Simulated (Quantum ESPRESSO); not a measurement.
YS:

```
Y S
1.0
     0.00000    2.74365    2.74365
     2.74365    0.00000    2.74365
     2.74365    2.74365    0.00000
Y S
1 1
Direct
  0.50000 0.50000 0.50000
  0.00000 0.00000 0.00000
```

Base run:

* Program: Quantum ESPRESSO 7.5
* Functional: LDA
* Potentials or basis: GBRV 1.5 LDA
* Cutoff: 612 eV
* Density cutoff: 4898 eV
* k mesh: 8 × 8 × 8
* Occupations: fermi-dirac, width 0.05 eV
* Spin: no spin polarisation

Its results: band gap on the k mesh none (metal or under the smearing width); pressure -3.9 GPa.

**Question.** The run is repeated on the same cell with these changes: functional from LDA to PBEsol; potentials or basis from GBRV 1.5 LDA to GBRV 1.5 PBEsol. What comes out?

**Answer.** Band gap on the k mesh none (metal or under the smearing width); pressure -1.5 GPa.

Caveats: some levels on the path didn't converge (some runs).

Wall time of the runs with 2 atoms in the input: LDA band structure, 19 s; PBEsol band structure, 20 s. They ran on 2 MPI ranks of Arm Neoverse V2. Each time covers all that its run computed. The hosts were shared with other jobs, which can slow a run.
